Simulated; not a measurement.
Runs of the program on CSO. Symmetry: R3m, No. 160, trigonal system. The conventional cell has a = 6.588 Å, b = 6.588 Å, c = 6.071 Å, α = 90.00°, β = 90.00°, γ = 120.00°. S (site symmetry 3m) is surrounded by 1 C at 1.56 Å. Around O (site symmetry 3m) lie 1 C at 1.18 Å. Around C (site symmetry 3m) lie 1 O at 1.18 Å. The cell comes from a database or a generator and needn't be the stable form of this composition.

```csv
task,level,potentials or basis,cutoff (eV),smearing,basis error allowed,gap on the mesh (eV),pressure (GPa),V0 of scaled cells (Å³/atom),B0 (GPa),largest force (eV/Å)
band structure,r2SCAN,"all-electron LAPW, scalar-relativistic",787,fermi-dirac 0.05 eV,0.002 eV/atom,(a),-1.8,-,-,1.62
equation of state,PBEsol,"all-electron LAPW, scalar-relativistic",-,fermi-dirac 0.05 eV,0.002 eV/atom,-,-,(b),65,-
band structure,PBEsol,"all-electron LAPW, scalar-relativistic",788,fermi-dirac 0.05 eV,0.002 eV/atom,4.91,-0.7,-,-,0.99
equation of state,LDA,"all-electron LAPW, scalar-relativistic",-,fermi-dirac 0.05 eV,0.002 eV/atom,-,-,24.45,68,-
density of states,PBEsol,"all-electron LAPW, non-relativistic",858,fermi-dirac 0.1 eV,0.001 eV/atom,4.91,-0.7,-,-,0.98
```

Alike in all rows: no spin polarisation; cell as given; k mesh 7 × 7 × 7.

Problem. Estimate the missing entries.

Solution. (a) 5.37; (b) 25.08.

Caveats: the cell was scaled at fixed shape and fractional positions, which overstates the stiffness of a crystal with free parameters, most of all of layers and chains (some runs); forces of over 1 eV/Å show positions far from the minimum, so gaps and moduli don't describe the material at rest (some runs); an odd mesh through Γ misses points on the zone boundary, where band edges often lie (some runs).

Not every run made on this cell is shown here.

Cost: 5 timed runs behind this (inputs of 3 atoms) needed 60 s to 9.4 min of wall time each (median 3 min), on 2 threads of various AMD EPYC and Intel Xeon processors. Of these: r2SCAN band structure, 2 min; PBEsol band structure, 3 min; PBEsol equation of state, 8.1 min; LDA equation of state, 9.4 min. This isn't a like-for-like benchmark. The hosts were shared with other jobs. The program was a development build.
